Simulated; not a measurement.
**Mn3Si: zone-centre modes**

Computed with an electronic-structure code, DFT PBE, scalar-relativistic, plane waves, PAW. Settings: 420 eV plane-wave cutoff, Γ-centred 14×14×14 mesh, Gaussian smearing of 0.20 eV. Collinear spin, site moments -2.4, 0.7, 0.7, 0.0 μB. Phonons by linear response, acoustic sum rule imposed.

Relaxed structure:
```yaml
crystal:
  lattice:
    - [0.00000, 2.81947, 2.81947]
    - [2.81947, 0.00000, 2.81947]
    - [2.81947, 2.81947, 0.00000]
  atoms:
    - { symbol: Mn, position: [0.50000, 0.50000, 0.50000] }
    - { symbol: Mn, position: [0.25000, 0.25000, 0.25000] }
    - { symbol: Mn, position: [0.75000, 0.75000, 0.75000] }
    - { symbol: Si, position: [0.00000, 0.00000, 0.00000] }
```

It was relaxed at this level from a cell as deposited in COD. In a metal, frequencies depend on the k mesh and the smearing, soft modes most.

Optical modes at Γ:
| frequency (cm⁻¹) | degeneracy |
| --- | --- |
| 226 | 3 |
| 298 | 3 |
| 346 | 3 |

All 9 optical modes at Γ are real: no displacement of atoms at fixed cell lowers the energy to second order. Strains and modes at other wave vectors aren't tested by this run.

Timing: the PBE phonon run behind this needed 16 min of wall time on one thread of Intel Xeon at 2.5 GHz (Skylake/Cascade Lake), with a peak memory of 1.6 GiB. The command was `dft run input.yaml --threads 1 --pin off --max-ram 2560MiB --backend cpu --events-out ev --progress --plain --runs-dir out`. The host was shared, and the program was a development build.
